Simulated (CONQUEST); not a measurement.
# BaH2 (P1) in CONQUEST: convergence with k mesh

Aim: find how far k mesh must go before the results for BaH2 settle, at LDA. This setting moves, with any that are tied to it; all else stays.

All numbers are computed with CONQUEST 1.3; they aren't measurements. Logs are shortened: lines on timing, memory, paths and dates and some standing lists are left out, and cuts for length are marked.

## Step 1: The cell of the first run

The typed cell holds 12 atoms: a = 4.462 Å, b = 6.055 Å, c = 7.728 Å, α = 90.00°, β = 90.00°, γ = 90.00°.

The cell comes from a database or a generator and needn't be the stable form of this composition.

The cell isn't the ideal one: atoms moved at random.

## Step 2: With k mesh 1 × 1 × 1

The input, Conquest_input:

```
IO.Title BaH2
IO.Coordinates coords.dat
IO.FractionalAtomicCoords T
IO.Iprint 2
IO.Iprint_init 1
General.NumberOfSpecies 2
General.PseudopotentialType hamann
AtomMove.TypeOfRun static
AtomMove.FullStress T
Grid.GridCutoff 120
DM.SolutionMethod diagon
Diag.MPMesh T
Diag.GammaCentred T
Diag.MPMeshX 1
Diag.MPMeshY 1
Diag.MPMeshZ 1
Diag.kT 0.00183747
minE.SCTolerance 1e-6
SC.MaxIters 100
IO.AtomChargeOutput T
%block ChemicalSpeciesLabel
1 137.330 Ba
2 1.010 H
%endblock
```

The input, coords.dat:

```
    8.4320053095     0.0000000000     0.0000000000
    0.0000000000    11.4428445996     0.0000000000
    0.0000000000     0.0000000000    14.6046616063
12
  0.0044015000   0.2479300000   0.6670185000 1 T T T
  0.5044015000   0.2479300000   0.1670185000 1 T T T
  0.4964695000   0.7483640000   0.8341585000 1 T T T
  0.9964695000   0.7483640000   0.3341585000 1 T T T
  0.4984005000   0.9992380000   0.4998975000 2 T T T
  0.9984005000   0.9992380000   0.9998975000 2 T T T
  0.4929480000   0.5019300000   0.5012490000 2 T T T
  0.9929480000   0.5019300000   0.0012490000 2 T T T
  0.0049505000   0.2487840000   0.3339765000 2 T T T
  0.5049505000   0.2487840000   0.8339765000 2 T T T
  0.4973180000   0.7510330000   0.1638090000 2 T T T
  0.9973180000   0.7510330000   0.6638090000 2 T T T
```

Potentials or basis: PseudoDojo NC LDA, DZP, grid cutoff 120 Ha.

Run with:

```
OMP_NUM_THREADS=1 Conquest
```

The program printed:

```text
Simulation cell dimensions:     8.4320 a0 x    11.4428 a0 x    14.6047 a0

      Atomic coordinates (a0)
         Atom         X         Y         Z  Species
            1    0.0371    2.8370    9.7416        1
            2    4.2531    2.8370    2.4392        1
            3    4.1862    8.5634   12.1826        1
            4    8.4022    8.5634    4.8803        1
            5    4.2025   11.4341    7.3008        2
            6    8.4185   11.4341   14.6032        2
            7    4.1565    5.7435    7.3206        2
            8    8.3725    5.7435    0.0182        2
            9    0.0417    2.8468    4.8776        2
           10    4.2577    2.8468   12.1799        2
           11    4.1934    8.5940    2.3924        2
           12    8.4094    8.5940    9.6947        2

         Monkhorst-Pack mesh:   1 x   1 x   1 gamma-centred
        This calculation includes non-local pseudopotentials,
         with a maximum core radius of     10.78210748

    Job title: BaH2
    Job to be run: static calculation

    Ground state search:
      Support functions represented with PAO basis
      1:1 PAO to SF mapping
      Non-spin-polarised electrons
      Solving for the K matrix using diagonalisation
      Using Fermi-Dirac smearing

    Integration grid size:     48 x   60 x   80

    Integration grid spacing:  0.176 a0 x 0.191 a0 x 0.183 a0

    Number of species:  2
    --------------------------------------------------------
    |   #  mass (au)  Charge (e)  SF Rad (a0)  NSF  Label  |
    --------------------------------------------------------
    |   1    137.330      10.000       11.061   14  Ba     |
    |   2      1.010       1.000        7.056    5  H      |
    --------------------------------------------------------
          SCF tolerance:                 0.00000100
          SCF iterations:               100

    LibXC version:  6. 2. 2
    Using the LDA functional Slater exchange
    Using the LDA functional Perdew & Wang

           radial cut-off to be used is taken to be max PAO cut-off radius for this species:   10.782107

           greatest ang. mom. for making density from PAOs:  2

           radial cut-off to be used is taken to be max PAO cut-off radius for this species:    6.727264

           greatest ang. mom. for making density from PAOs:  1
    Minimum blocs/proc is     3600. Maximum blocs/proc is     3600
    set_atom_dens: In set_atomic_density, electrons :      48.000000000000
 matrix_size & matrix_size_padH =           96          96

    Screened ion int: energy:     -79.470054621419 Ha

    new_SC_potl: Starting.  Tolerance:  0.10000E-05

    PulayMixSC: Starting Pulay mixing, A_up =  0.500 A_dn =  0.500
    PulayMixSC: Spin non-polarised calculation.
          Harris-Foulkes Energy            :      -117.553239635825832 Ha
          (TS=0 as O(N) or entropic contribution is negligible)
          DFT Total Energy                 :      -117.343123689743351 Ha
          Total number of electrons        :        47.999999999998977
    PulayMixSC: Pulay iteration     1 residual:              0.47779E-02
          Harris-Foulkes Energy            :      -117.431252913907684 Ha
          (TS=0 as O(N) or entropic contribution is negligible)
          DFT Total Energy                 :      -117.425167452629580 Ha
          Total number of electrons        :        48.000071867626666
    PulayMixSC: Pulay iteration     2 residual:              0.97451E-03
          Harris-Foulkes Energy            :      -117.427709274817147 Ha
          (TS=0 as O(N) or entropic contribution is negligible)
          DFT Total Energy                 :      -117.427788261962775 Ha
          Total number of electrons        :        48.000149070966643
    PulayMixSC: Pulay iteration     3 residual:              0.27888E-03
          Harris-Foulkes Energy            :      -117.427806943290875 Ha
          (TS=0 as O(N) or entropic contribution is negligible)
          DFT Total Energy                 :      -117.427801913485354 Ha
          Total number of electrons        :        48.000207003180051
    PulayMixSC: Pulay iteration     4 residual:              0.30572E-04
          Harris-Foulkes Energy            :      -117.427805124057969 Ha
          (TS=0 as O(N) or entropic contribution is negligible)
          DFT Total Energy                 :      -117.427804727836829 Ha
          Total number of electrons        :        48.000212503034305
    PulayMixSC: Pulay iteration     5 residual:              0.87293E-05
          Harris-Foulkes Energy            :      -117.427804877785974 Ha
          (TS=0 as O(N) or entropic contribution is negligible)
          DFT Total Energy                 :      -117.427804836267853 Ha
          Total number of electrons        :        48.000212776154875
    PulayMixSC: Pulay iteration     6 residual:              0.14261E-05
          Harris-Foulkes Energy            :      -117.427804859683590 Ha
          (TS=0 as O(N) or entropic contribution is negligible)
          DFT Total Energy                 :      -117.427804858112864 Ha
          Total number of electrons        :        48.000212875806824
    PulayMixSC: Pulay iteration     7 residual:              0.33105E-06
    PulayMixSC: Reached SCF tolerance of  0.33105E-06 after      7 iterations
      | Number of electrons      =        48.000213
      |* band energy as 2Tr[K.H] =       -33.488775151062995 Ha
      |  screened ion-ion energy =       -79.470054621418598 Ha
      |  Ha correction           =         0.476331599183806 Ha
      |  XC correction           =        -4.945307460357617 Ha
      |* Harris-Foulkes energy   =      -117.427804859683590 Ha
      |* DFT total energy        =      -117.427804858112864 Ha
      |  estimated accuracy      =        -0.000000001570726 Ha

    force: Forces on atoms (Ha/a0)
    force:  Atom   X              Y              Z
    force:     1   0.0000118041   0.0003496191   0.0266212784
    force:     2   0.0000118041   0.0003496191   0.0266212784
    force:     3   0.0015011890   0.0003739377  -0.0261238460
    force:     4   0.0015011890   0.0003739377  -0.0261238460
    force:     5   0.0001386150  -0.0000133980  -0.0005285521
    force:     6   0.0001386150  -0.0000133980  -0.0005285521
    force:     7   0.0000667032  -0.0006226402  -0.0005957779
    force:     8   0.0000667032  -0.0006226402  -0.0005957779
    force:     9  -0.0018439255   0.0001867368  -0.0128408058
    force:    10  -0.0018439255   0.0001867368  -0.0128408058
    force:    11   0.0000943651  -0.0000456574   0.0135241392
    force:    12   0.0000943651  -0.0000456574   0.0135241392

    force: Maximum force :        0.02662128(Ha/a0) on atom         1 in z direction
    force: Force Residual:        0.01705845 Ha/a0
    force: Total stress:         -2.52639954     0.00211623    -0.15553449 GPa
                             0.00211623     4.55696628    -0.01415014
                            -0.15553449    -0.01415014     1.05578488
    force: Average pressure:     -1.02878387 GPa

    force: Finished force
    get_E_and_F: Change in energy during last step of electronic optimisation:  0.18102E-07

    BIBLIOGRAPHY: Please consider citing the following references in the conquest.bib file

    CONQUEST:         Bowler2002pt, Miyazaki2004, Nakata2020
    Basis:            Bowler2019
    DM:               Bowler:2006xr
    Pseudopotentials: Hamann2013, Bowler2019
    XC references from LibXC:
      P. A. M. Dirac.,  Math. Proc. Cambridge Philos. Soc. 26, 376 (1930)
```

Run time: 1.8 min. Hardware: 1 thread of AMD EPYC 7B13 (Zen 3), shared host; peak memory 2.2 GiB.

What came out:

* Free energy: -3195.3734 eV
* Pressure: -1.0 GPa
* Largest force: 1.369 eV/Å
* Band gap on the k mesh: 2.12 eV
* Mulliken charges: Ba +0.95; H -0.46, -0.49 e

## Step 3: With k mesh 2 × 1 × 1

Conquest_input: that of step 2 with these lines changed.

```diff
@@ -13,3 +13,3 @@
 Diag.GammaCentred T
-Diag.MPMeshX 1
+Diag.MPMeshX 2
 Diag.MPMeshY 1
```

coords.dat is that of step 2.

Potentials or basis: PseudoDojo NC LDA, DZP, grid cutoff 120 Ha.

Run with:

```
OMP_NUM_THREADS=1 Conquest
```

Run time: 1.8 min. Hardware: 1 thread of AMD EPYC 7B13 (Zen 3), shared host; peak memory 2.2 GiB.

Results:

* Free energy: -3196.7416 eV
* Pressure: -4.0 GPa
* Largest force: 0.179 eV/Å
* Band gap on the k mesh: 2.26 eV
* Mulliken charges: Ba +0.84; H -0.39, -0.45 e

## Step 4: With k mesh 2 × 2 × 2

Conquest_input: that of step 3 with these lines changed.

```diff
@@ -14,4 +14,4 @@
 Diag.MPMeshX 2
-Diag.MPMeshY 1
-Diag.MPMeshZ 1
+Diag.MPMeshY 2
+Diag.MPMeshZ 2
 Diag.kT 0.00183747
```

coords.dat is that of step 3.

Run with:

```
OMP_NUM_THREADS=1 Conquest
```

Wall time 1.8 min (1 thread of AMD EPYC 7B13 (Zen 3), shared host); peak memory 2.2 GiB.

What came out:

| Property | Result |
| --- | --- |
| Free energy | -3195.9438 eV |
| Pressure | -2.4 GPa |
| Largest force | 0.111 eV/Å |
| Band gap on the k mesh | 1.61 eV |
| Mulliken charges | Ba +0.91; H -0.40, -0.50 e |

## Step 5: With k mesh 3 × 2 × 2

Conquest_input: that of step 4 with these lines changed.

```diff
@@ -13,3 +13,3 @@
 Diag.GammaCentred T
-Diag.MPMeshX 2
+Diag.MPMeshX 3
 Diag.MPMeshY 2
```

coords.dat is that of step 4.

Run with:

```
OMP_NUM_THREADS=1 Conquest
```

It took 1.8 min on 1 thread of AMD EPYC 7B13 (Zen 3), shared host; peak memory 2.2 GiB.

What came out:

```yaml
Free_energy: -3196.0352 eV
Pressure: -2.5 GPa
Largest_force: 0.085 eV/Å
Band_gap_on_the_k_mesh: 1.23 eV
Mulliken_charges: Ba +0.90; H -0.40, -0.50 e
```

## Step 6: With k mesh 4 × 3 × 2

Conquest_input: that of step 5 with these lines changed.

```diff
@@ -13,4 +13,4 @@
 Diag.GammaCentred T
-Diag.MPMeshX 3
-Diag.MPMeshY 2
+Diag.MPMeshX 4
+Diag.MPMeshY 3
 Diag.MPMeshZ 2
```

coords.dat is that of step 5.

Potentials or basis: PseudoDojo NC LDA, DZP, grid cutoff 120 Ha.

Run with:

```
OMP_NUM_THREADS=1 Conquest
```

It took 2 min on 1 thread of AMD EPYC 7B13 (Zen 3), shared host; peak memory 2.2 GiB.

Results (log left out):

| Property | Result |
| --- | --- |
| Free energy | -3196.1431 eV |
| Pressure | -2.7 GPa |
| Largest force | 0.089 eV/Å |
| Band gap on the k mesh | 1.65 eV |
| Mulliken charges | Ba +0.89; H -0.40, -0.50 e |

## Step 7: With k mesh 5 × 3 × 3

Conquest_input: that of step 6 with these lines changed.

```diff
@@ -13,5 +13,5 @@
 Diag.GammaCentred T
-Diag.MPMeshX 4
+Diag.MPMeshX 5
 Diag.MPMeshY 3
-Diag.MPMeshZ 2
+Diag.MPMeshZ 3
 Diag.kT 0.00183747
```

coords.dat is that of step 6.

Run with:

```
OMP_NUM_THREADS=1 Conquest
```

It took 1.9 min on 1 thread of AMD EPYC 7B13 (Zen 3), shared host; peak memory 2.2 GiB.

It converged, with:

- Free energy: -3196.1648 eV
- Pressure: -2.7 GPa
- Largest force: 0.090 eV/Å
- Band gap on the k mesh: 1.62 eV
- Mulliken charges: Ba +0.89; H -0.40, -0.50, -0.49 e

## Step 8: With k mesh 5 × 4 × 3

Conquest_input: that of step 7 with these lines changed.

```diff
@@ -14,3 +14,3 @@
 Diag.MPMeshX 5
-Diag.MPMeshY 3
+Diag.MPMeshY 4
 Diag.MPMeshZ 3
```

coords.dat is that of step 7.

Run with:

```
OMP_NUM_THREADS=1 Conquest
```

Run time: 2.1 min. Hardware: 1 thread of AMD EPYC 7B13 (Zen 3), shared host; peak memory 2.2 GiB.

It converged, with:

```
Free energy            : -3196.1614 eV
Pressure               : -2.7 GPa
Largest force          : 0.090 eV/Å
Band gap on the k mesh : 1.32 eV
Mulliken charges       : Ba +0.89; H -0.40, -0.50 e
```

## Step 9: With k mesh 6 × 5 × 4

Conquest_input: that of step 8 with these lines changed.

```diff
@@ -13,5 +13,5 @@
 Diag.GammaCentred T
-Diag.MPMeshX 5
-Diag.MPMeshY 4
-Diag.MPMeshZ 3
+Diag.MPMeshX 6
+Diag.MPMeshY 5
+Diag.MPMeshZ 4
 Diag.kT 0.00183747
```

coords.dat is that of step 8.

Potentials or basis: PseudoDojo NC LDA, DZP, grid cutoff 120 Ha.

Run with:

```
OMP_NUM_THREADS=1 Conquest
```

Run time: 2.6 min. Hardware: 1 thread of AMD EPYC 7B13 (Zen 3), shared host; peak memory 2.2 GiB.

The run converged. Its results:

```yaml
Free_energy: -3196.1645 eV
Pressure: -2.7 GPa
Largest_force: 0.090 eV/Å
Band_gap_on_the_k_mesh: 1.37 eV
Mulliken_charges: Ba +0.89; H -0.39, -0.40, -0.50, -0.49 e
```

## Step 10: With k mesh 8 × 6 × 5

Conquest_input: that of step 9 with these lines changed.

```diff
@@ -13,5 +13,5 @@
 Diag.GammaCentred T
-Diag.MPMeshX 6
-Diag.MPMeshY 5
-Diag.MPMeshZ 4
+Diag.MPMeshX 8
+Diag.MPMeshY 6
+Diag.MPMeshZ 5
 Diag.kT 0.00183747
```

coords.dat is that of step 9.

Run with:

```
OMP_NUM_THREADS=1 Conquest
```

Run time: 3.2 min. Hardware: 1 thread of AMD EPYC 7B13 (Zen 3), shared host; peak memory 2.2 GiB.

Results (log left out):

| Property | Result |
| --- | --- |
| Free energy | -3196.1652 eV |
| Pressure | -2.7 GPa |
| Largest force | 0.091 eV/Å |
| Band gap on the k mesh | 1.28 eV |
| Mulliken charges | Ba +0.89; H -0.39, -0.40, -0.50, -0.49 e |

## Step 11: With k mesh 9 × 7 × 5

Conquest_input: that of step 10 with these lines changed.

```diff
@@ -13,4 +13,4 @@
 Diag.GammaCentred T
-Diag.MPMeshX 8
-Diag.MPMeshY 6
+Diag.MPMeshX 9
+Diag.MPMeshY 7
 Diag.MPMeshZ 5
```

coords.dat is that of step 10.

Run with:

```
OMP_NUM_THREADS=1 Conquest
```

Wall time 3.3 min (1 thread of AMD EPYC 7B13 (Zen 3), shared host); peak memory 2.2 GiB.

Results (log left out):

- Free energy: -3196.1653 eV
- Pressure: -2.7 GPa
- Largest force: 0.091 eV/Å
- Band gap on the k mesh: 1.31 eV
- Mulliken charges: Ba +0.89; H -0.39, -0.40, -0.50, -0.49 e

## Step 12: Result

| k mesh | energy less the tightest run, at zero smearing (meV/atom) | pressure (GPa) | largest force (eV/Å) | gap on the mesh (eV) | SCF cycles | CPU time (s) | peak memory (GiB) |
| --- | --- | --- | --- | --- | --- | --- | --- |
| 1 × 1 × 1 | 65.99 | -1.03 | 1.369 | 2.120 | 7 | 110 | 2.2 |
| 2 × 1 × 1 | -48.03 | -4.02 | 0.179 | 2.261 | 7 | 110 | 2.2 |
| 2 × 2 × 2 | 18.46 | -2.37 | 0.111 | 1.615 | 7 | 110 | 2.2 |
| 3 × 2 × 2 | 10.84 | -2.51 | 0.085 | 1.227 | 7 | 110 | 2.2 |
| 4 × 3 × 2 | 1.85 | -2.70 | 0.089 | 1.646 | 7 | 120 | 2.2 |
| 5 × 3 × 3 | 0.03 | -2.74 | 0.090 | 1.621 | 7 | 120 | 2.2 |
| 5 × 4 × 3 | 0.32 | -2.73 | 0.090 | 1.318 | 7 | 130 | 2.2 |
| 6 × 5 × 4 | 0.06 | -2.74 | 0.090 | 1.370 | 7 | 150 | 2.2 |
| 8 × 6 × 5 | 0.00 | -2.74 | 0.091 | 1.275 | 7 | 190 | 2.2 |
| 9 × 7 × 5 | 0.00 | -2.74 | 0.091 | 1.308 | 7 | 200 | 2.2 |

Against the tightest run, the energy stays within 1 meV/atom from 5 × 3 × 3 on; the pressure stays within 0.1 GPa from 4 × 3 × 2 on; the largest force stays within 0.005 eV/Å from 4 × 3 × 2 on. Not settled before the last step: the gap on the mesh (to 0.01 eV). Meshes of other sizes hit other points, so gaps and Fermi surfaces needn't settle smoothly. The tightest run that finished is the yardstick and may itself not be fully converged.

Caveats: spin-orbit coupling is left out, which moves the levels of the heavy elements; an odd mesh through Γ misses points on the zone boundary, where band edges often lie; the basis of atomic orbitals isn't converged, which shifts pressures, moduli and gaps.
